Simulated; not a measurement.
CaSiSnO$_{5}$: reading a single point

```
CELL_PARAMETERS angstrom
-7.23045 0.00000 0.00000
-1.33766 -4.49545 3.09708
-1.33766 4.49545 3.09708
ATOMIC_POSITIONS crystal
Ca 0.75000 0.83690 0.16310
Ca 0.25000 0.16310 0.83690
Sn 0.50000 0.50000 0.50000
Sn 0.00000 0.50000 0.50000
Si 0.25000 0.81840 0.18160
Si 0.75000 0.18160 0.81840
O 0.25000 0.41360 0.58640
O 0.75000 0.58640 0.41360
O 0.08790 0.10690 0.24350
O 0.41210 0.75650 0.89310
O 0.91210 0.89310 0.75650
O 0.58790 0.24350 0.10690
O 0.62780 0.17930 0.60370
O 0.87220 0.39630 0.82070
O 0.37220 0.82070 0.39630
O 0.12780 0.60370 0.17930
```

The numbers come from plane-wave PAW DFT: PBE, no spin polarisation, 420 eV, 4×5×5 Γ-centred k points, fermi-dirac occupations (width 0.1 eV). Nothing was relaxed.

Band edges: Within 0.7 eV of the edges, the states project mainly on O p (97 %) below the gap and on Sn s (33 %), O s (23 %) and O p (21 %) above it.
Forces: The largest is on O7 (and as large on other atoms): 0.37 eV/Å, components (0.00, 0.37, 0.00). It makes 113° with the line to a nearest neighbour, Sn3 at 1.97 Å.
Formation energy: -2.48 eV an atom against the elements' usual phases (free molecules for gases, crystals otherwise, with no correction for O₂ or N₂), so it is bound against them; other compounds may still compete. Relaxing would lower it.
Electronic structure: The gap on the k mesh is 3.37 eV; the mesh may miss the band edges, so the true gap of this level can be smaller.

Origin: a database entry at a rescaled volume. 

The run behind this (16 atoms in its input) took 26 s of wall time on one thread (processor not recorded). The command was `dft run input.yaml --threads 1 --pin off --max-ram 2560MiB --backend cpu --events-out ev --progress --plain --runs-dir out`. The program was a development build.
